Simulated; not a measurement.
## NaTiO2 and the effect of the pressure

The cell as given:

The structure is trigonal, space group R-3m (No. 166). Conventional cell: a = 3.013 Å, b = 3.013 Å, c = 16.197 Å, α = 90.00°, β = 90.00°, γ = 120.00°. Ti (site symmetry -3m) is surrounded by 6 O at 2.07 Å. Na (site symmetry -3m) is surrounded by 6 O at 2.35 Å. O (site symmetry 3m) has 3 Ti at 2.07 Å and 3 Na at 2.35 Å as nearest neighbours.

The cell comes from a database or a generator and needn't be the stable form of this composition.

Kept alike: task relaxation of cell and atoms; functional PBEsol; k mesh 10 × 10 × 10; occupations fermi-dirac, width 0.05 eV; no spin polarisation. Program: an electronic-structure code, all-electron LAPW, scalar-relativistic. The mesh is that of the run's cell of 4 atoms. No spin-orbit coupling.

```csv
"pressure, P (GPa)",volume (Å³/atom)
0,10.346
5,9.993
10,9.697
20,9.219
```

The relaxations keep at least the cell's symmetry (R-3m). Runs of this series that gave no sound value for these columns are left out. The runs follow the start's structure, whether or not it is the stable one at these pressures. P is the pressure aimed at, which the runs meet within some hundredths to tenths of a GPa.

Question: What does the pressure change here?

Answer: The volume falls from 10.346 to 9.219 Å³/atom between 0 and 20 GPa. The volume falls ever more slowly, since the solid stiffens under load. At the pressures aimed at, which the runs meet within some tenths of a GPa, the step from 0 to 5 GPa gives a mean bulk modulus near 144 GPa, the last step 198 GPa.

Cost: 4 timed runs behind this (PBEsol cell relaxation; inputs of 4 atoms) took 2.2 to 2.7 min of wall time each, on 2 threads of AMD EPYC (Zen 3). Launch command: `dft run input.yaml --threads 2 --pin off --max-ram 8192MiB --backend cpu --events-out ev --progress --plain --runs-dir out`. The hosts were shared with other jobs. The program was a development build.
